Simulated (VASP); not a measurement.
# TiSi (Cmmm) in VASP: further runs

One crystal, TiSi, is run at these levels: PBE; tasks: single point.

Everything below comes from runs of VASP 6.6.1. Logs are shortened: lines on timing, memory, paths and dates and some standing lists are left out, and cuts for length are marked.

## (1) The crystal as given

Symmetry: Cmmm, No. 65, orthorhombic system. The conventional cell has a = 3.632 Å, b = 4.235 Å, c = 3.804 Å, α = 90.00°, β = 90.00°, γ = 90.00°. Ti (site symmetry mmm) has 8 Si at 2.63 to 2.85 Å and 4 Ti at 2.79 Å as nearest neighbours. Around Si (site symmetry mmm) lie 8 Ti at 2.63 to 2.85 Å and 4 Si at 2.79 Å.

The cell comes from a database or a generator and needn't be the stable form of this composition.

## (2) Single point, PBE

Input file INCAR:

```
ADDGRID = F ; ALGO = Normal
EDIFF = 1E-6 ; ENCUT = 280
GGA = PE ; ISIF = 2
ISMEAR = -1 ; LASPH = T
LCHARG = F ; LREAL = F
LWAVE = F ; NELM = 100
PREC = Accurate ; SIGMA = 0.15
```

Input file KPOINTS:

```
k-points
0
Gamma
  12 12 9
```

Input file POSCAR:

```
TiSi
1.0
    1.8161780000     -2.1176240000      0.0000000000
    1.8161780000      2.1176240000      0.0000000000
    0.0000000000      0.0000000000      3.8039340000
Ti Si
1 1
Direct
    0.4834930000      0.4984350000      0.0139910000
   -0.0019200000      0.0131110000      0.5008130000
```

Potentials or basis: VASP PAW PBE potentials, release 64 (Ti_sv, Si).

The run is started by

```console
$ cat potpaw_PBE.64/Ti_sv/POTCAR potpaw_PBE.64/Si/POTCAR > POTCAR
$ mpirun -np 1 vasp_std > vasp.out
```

OUTCAR:

```text
EDIFF = 1E-6
   ENCUT = 280
   GGA = PE
   ISIF = 2
   ISMEAR = -1
   LASPH = T
   LREAL = F
   NELM = 100
   PREC = Accurate

 Found    650 irreducible k-points:

 Following reciprocal coordinates:
            Coordinates               Weight
  0.000000  0.000000  0.000000      1.000000
  0.083333 -0.000000  0.000000      2.000000
 -0.000000  0.083333  0.000000      2.000000
  0.166667 -0.000000  0.000000      2.000000
 -0.000000  0.166667  0.000000      2.000000
  0.250000 -0.000000  0.000000      2.000000
   k-points           NKPTS =    650   k-points in BZ     NKDIM =    650   number of bands    NBANDS=     12
   number of dos      NEDOS =    301   number of ions     NIONS =      2
   total plane-waves  NPLWV =   6144
   dimension x,y,z NGX =    16 NGY =   16 NGZ =   24
   dimension x,y,z NGXF=    32 NGYF=   32 NGZF=   48
   ions per type =               1   1
   NGX,Y,Z   is equivalent  to a cutoff of   9.53,  9.53, 10.49 a.u.
   NGXF,Y,Z  is equivalent  to a cutoff of  19.07, 19.07, 20.98 a.u.
 SYSTEM =  unknown system
   PREC   = accura    normal or accurate (medium, high low for compatibility)
   ISTART =      0    job   : 0-new  1-cont  2-samecut
   ICHARG =      2    charge: 1-file 2-atom 10-const
   ISPIN  =      1    spin polarized calculation?
   LNONCOLLINEAR =      F non collinear calculations
   LSORBIT =      F    spin-orbit coupling
   LASPH  =      T    aspherical Exc in radial PAW
   ENCUT  =  280.0 eV  20.58 Ry    4.54 a.u.   3.81  3.81  5.19*2*pi/ulx,y,z
   NELM   =    100;   NELMIN=  2; NELMDL= -5     # of ELM steps
   EDIFF  = 0.1E-05   stopping-criterion for ELM
   LREAL  =      F    real-space projection
[... 7 lines left out ...]
   TEBEG  =    0.0;   TEEND  =   0.0 temperature during run
   PSTRESS=    0.0 pullay stress
   NELECT =      16.0000    total number of electrons
   NUPDOWN=      -1.0000    fix difference up-down
   EMIN   =  10.00;   EMAX   =-10.00  energy-range for DOS
   EFERMI =   0.00;   METHOD = LEGACY
   ISMEAR =    -1;   SIGMA  =   0.15  broadening in eV -4-tet -1-fermi 0-gaus
   EFERMI_NEDOS =   21; number of points for ismear=-14 and -15
   IALGO  =     38    algorithm
   IMIX   =      4    mixing-type and parameters
     AMIX     =   0.40;   BMIX     =  1.00
     AMIX_MAG =   1.60;   BMIX_MAG =  1.00
  volume/ion in A,a.u.               =      14.63        98.73
  Fermi-wavevector in a.u.,A,eV,Ry     =   1.338725  2.529824 24.384157  1.792185
  Thomas-Fermi vector in A             =   2.467173
   LORBIT       =      0    0 simple, 1 ext, 2 COOP (PROOUT), +10 PAW based schemes
   GGA     = PE    functional components
   LHFCALC =     F    Hartree Fock is set to
   AEXX    =    0.0000 exact exchange contribution
   IVDW    =     0    specifies the selected vdW correction
   LEPSILON=     F    determine dielectric tensor
   LRPA    =     F    only Hartree local field effects (RPA)
 non-spin polarized calculation
  energy-cutoff  :      280.00
  volume of cell :       29.26
 maximum number of plane-waves:       324
   NGX =  7   NGY =  7   NGZ = 11

 number of electron      16.0000000 magnetization

 Free energy of the ion-electron system (eV)
  ---------------------------------------------------
  ext. energy  EPLUGINS =         0.00000000
  ---------------------------------------------------
  free energy    TOTEN  =       -14.32271108 eV

  energy without entropy =      -14.23008505  energy(sigma->0) =      -14.27639806

 E-fermi :  10.1360     XC(G=0): -11.7312

 val. band max:       10.1347396303   @ k =   0.3333  -0.4167  -0.1111
 cond. band min:      10.1360487069   @ k =   0.2500   0.5000  -0.4444
 fundamental gap:      0.0013090767
 Fermi energy:        10.1359788915

 k-point     1 :       0.0000    0.0000    0.0000
  band No.  band energies     occupation
      1     -46.5349      2.00000
      2     -22.9659      2.00000
      3     -22.5588      2.00000
      4     -22.4517      2.00000
      5      -1.5695      2.00000
      6       7.7165      2.00000
      7       8.4897      1.99997
      8       8.9980      1.99899
      9      11.7904      0.00003
     10      12.4715      0.00000
     11      13.0408      0.00000
     12      15.3048      0.00000

 k-point     2 :       0.0833   -0.0000    0.0000
  band No.  band energies     occupation
      1     -46.5302      2.00000
      2     -22.9604      2.00000
      3     -22.5784      2.00000
      4     -22.4672      2.00000
      5      -1.4302      2.00000
      6       7.8187      2.00000
      7       8.4003      1.99998
      8       8.9951      1.99901
      9      11.9178      0.00001
     10      12.4981      0.00000
     11      12.8747      0.00000
     12      14.5078      0.00000

 k-point     3 :      -0.0000    0.0833    0.0000
  band No.  band energies     occupation
      1     -46.5302      2.00000
      2     -22.9604      2.00000
      3     -22.5784      2.00000
      4     -22.4672      2.00000
      5      -1.4302      2.00000
      6       7.8187      2.00000
      7       8.4003      1.99998
      8       8.9951      1.99901
      9      11.9178      0.00001
     10      12.4981      0.00000
     11      12.8747      0.00000
     12      14.5079      0.00000

 k-point     4 :       0.1667   -0.0000    0.0000
  band No.  band energies     occupation
      1     -46.5175      2.00000
      2     -22.9473      2.00000
      3     -22.6603      2.00000
      4     -22.4821      2.00000
      5      -1.0185      2.00000
      6       7.9868      2.00000
      7       8.2381      1.99999
      8       8.8440      1.99964
      9      12.1780      0.00000
     10      12.5252      0.00000
     11      12.6432      0.00000
     12      13.1300      0.00000

 k-point     5 :      -0.0000    0.1667    0.0000
  band No.  band energies     occupation
      1     -46.5175      2.00000
      2     -22.9473      2.00000
      3     -22.6603      2.00000
      4     -22.4821      2.00000
      5      -1.0185      2.00000
      6       7.9868      2.00000
      7       8.2381      1.99999
      8       8.8440      1.99964
      9      12.1780      0.00000
     10      12.5252      0.00000
     11      12.6432      0.00000
     12      13.1301      0.00000

 k-point     6 :       0.2500   -0.0000    0.0000
  band No.  band energies     occupation
      1     -46.4999      2.00000
      2     -22.9295      2.00000
      3     -22.7919      2.00000
      4     -22.4809      2.00000
      5      -0.3480      2.00000
      6       7.6864      2.00000
      7       7.8869      2.00000
      8       8.7322      1.99983
      9      12.1604      0.00000
     10      12.3371      0.00000
     11      12.5192      0.00000
     12      13.2132      0.00000

 [... further k-points ...]
[... 5 lines left out ...]
  --------------------------------------------------------------------------------------
  -------------------------------------------------------------------------------------
  Total        0.0893290     -0.0524906      0.0407673     -0.0007447     -0.0001274     -0.0770532
  in kB        4.8913985     -2.8742319      2.2322982     -0.0407768     -0.0069762     -4.2192068
  external PRESSURE =       1.4164883 kB  Pullay stress =       0.0000000 kB

 VOLUME and BASIS-vectors are now :
 -----------------------------------------------------------------------------
  energy-cutoff  :      280.00
  volume of cell :       29.26
      direct lattice vectors                 reciprocal lattice vectors
     1.816178000 -2.117624000  0.000000000     0.275303412 -0.236113682  0.000000000
     1.816178000  2.117624000  0.000000000     0.275303412  0.236113682  0.000000000
     0.000000000  0.000000000  3.803934000     0.000000000  0.000000000  0.262885739

 POSITION                                       TOTAL-FORCE (eV/Angst)
 -----------------------------------------------------------------------------------
      1.78336      0.03164      0.05322         0.335573      0.000204     -0.417988
      1.83650     -2.08579      1.90506        -0.335573     -0.000204      0.417988
 -----------------------------------------------------------------------------------
    total drift:                               -0.000020      0.000047      0.000479

  FREE ENERGIE OF THE ION-ELECTRON SYSTEM (eV)
  ---------------------------------------------------
  free  energy   TOTEN  =       -14.3227110800 eV

  energy  without entropy=      -14.2300850453  energy(sigma->0) =      -14.27639806
```

Run time: 22 s. Hardware: 1 thread of Intel Xeon 6975P-C (Granite Rapids), shared host; peak memory 0.21 GiB.

These settings aren't checked as converged: the numbers below hold their error.

Results:

```yaml
Free_energy: -14.3227 eV
Largest_force: 0.536 eV/Å
Band_gap_on_the_k_mesh: none (metal or under the smearing width)
```

Caveat: the cutoff is under 1.25 times the usual one of these potentials, so pressure, stress and relaxed cells hold a basis-set (Pulay) error.

## (3) Single point, PBE

INCAR, as its differences from that of step 2:

```diff
@@ -1,3 +1,3 @@
 ADDGRID = F ; ALGO = Normal
-EDIFF = 1E-6 ; ENCUT = 280
+EDIFF = 1E-6 ; ENCUT = 400
 GGA = PE ; ISIF = 2
```

Input file KPOINTS:

```
k-points
0
Gamma
  10 10 8
```

Input file POSCAR:

```
TiSi
1.0
    1.8161780000     -2.1176240000      0.0000000000
    1.8161780000      2.1176240000      0.0000000000
    0.0000000000      0.0000000000      3.8039340000
Ti Si
1 1
Direct
    0.5000000000      0.5000000000      0.0000000000
    0.0000000000      0.0000000000      0.5000000000
```

Potentials or basis: VASP PAW PBE potentials, release 64 (Ti_sv, Si).

The run is started by

```console
$ cat potpaw_PBE.64/Ti_sv/POTCAR potpaw_PBE.64/Si/POTCAR > POTCAR
$ mpirun -np 1 vasp_std > vasp.out
```

OUTCAR:

```text
EDIFF = 1E-6
   ENCUT = 400
   GGA = PE
   ISIF = 2
   ISMEAR = -1
   LASPH = T
   LREAL = F
   NELM = 100
   PREC = Accurate

 Found    155 irreducible k-points:

 Following reciprocal coordinates:
            Coordinates               Weight
  0.000000  0.000000  0.000000      1.000000
  0.100000 -0.000000  0.000000      4.000000
  0.200000 -0.000000  0.000000      4.000000
  0.300000 -0.000000  0.000000      4.000000
  0.400000  0.000000  0.000000      4.000000
  0.500000  0.000000  0.000000      2.000000
   k-points           NKPTS =    155   k-points in BZ     NKDIM =    155   number of bands    NBANDS=     12
   number of dos      NEDOS =    301   number of ions     NIONS =      2
   total plane-waves  NPLWV =   9072
   dimension x,y,z NGX =    18 NGY =   18 NGZ =   28
   dimension x,y,z NGXF=    36 NGYF=   36 NGZF=   56
   ions per type =               1   1
   NGX,Y,Z   is equivalent  to a cutoff of  10.73, 10.73, 12.24 a.u.
   NGXF,Y,Z  is equivalent  to a cutoff of  21.45, 21.45, 24.47 a.u.
 SYSTEM =  unknown system
   PREC   = accura    normal or accurate (medium, high low for compatibility)
   ISTART =      0    job   : 0-new  1-cont  2-samecut
   ICHARG =      2    charge: 1-file 2-atom 10-const
[... 59 lines left out ...]
 Fermi energy:        10.1245355438

 k-point     1 :       0.0000    0.0000    0.0000
  band No.  band energies     occupation
      1     -46.5712      2.00000
      2     -22.9841      2.00000
      3     -22.5765      2.00000
      4     -22.4683      2.00000
      5      -1.5937      2.00000
      6       7.7335      2.00000
      7       8.4478      1.99997
      8       8.9971      1.99891
      9      11.7872      0.00003
     10      12.4638      0.00000
     11      13.0339      0.00000
     12      15.2897      0.00000
[... 61 lines left out ...]
 k-point     6 :       0.5000    0.0000    0.0000
  band No.  band energies     occupation
      1     -46.5010      2.00000
      2     -23.0753      2.00000
      3     -22.9130      2.00000
      4     -22.4835      2.00000
      5       2.4815      2.00000
      6       3.8085      2.00000
      7       7.2783      2.00000
      8       9.2937      1.99217
      9      11.7950      0.00003
     10      12.4585      0.00000
     11      14.3468      0.00000
     12      14.9093      0.00000

 [... further k-points ...]
[... 5 lines left out ...]
  --------------------------------------------------------------------------------------
  -------------------------------------------------------------------------------------
  Total       -0.0466280     -0.0659578     -0.0077193      0.0000000      0.0000000      0.0000000
  in kB       -2.5532110     -3.6116570     -0.4226856      0.0000000      0.0000000      0.0000000
  external PRESSURE =      -2.1958512 kB  Pullay stress =       0.0000000 kB

 VOLUME and BASIS-vectors are now :
 -----------------------------------------------------------------------------
  energy-cutoff  :      400.00
  volume of cell :       29.26
      direct lattice vectors                 reciprocal lattice vectors
     1.816178000 -2.117624000  0.000000000     0.275303412 -0.236113682  0.000000000
     1.816178000  2.117624000  0.000000000     0.275303412  0.236113682  0.000000000
     0.000000000  0.000000000  3.803934000     0.000000000  0.000000000  0.262885739

 POSITION                                       TOTAL-FORCE (eV/Angst)
 -----------------------------------------------------------------------------------
      1.81618      0.00000      0.00000         0.000000      0.000000      0.000000
      0.00000      0.00000      1.90197         0.000000      0.000000      0.000000
 -----------------------------------------------------------------------------------
    total drift:                                0.000000      0.000000      0.000000

  FREE ENERGIE OF THE ION-ELECTRON SYSTEM (eV)
  ---------------------------------------------------
  free  energy   TOTEN  =       -14.3603648715 eV

  energy  without entropy=      -14.2679214164  energy(sigma->0) =      -14.31414314
```

Run time: 13 s. Hardware: 1 thread of Intel Xeon 6975P-C (Granite Rapids), shared host; peak memory 0.15 GiB.

These settings aren't checked as converged: the numbers below hold their error.

What came out:

* Free energy: -14.3604 eV
* Pressure: -0.2 GPa
* Band gap on the k mesh: none (metal or under the smearing width)
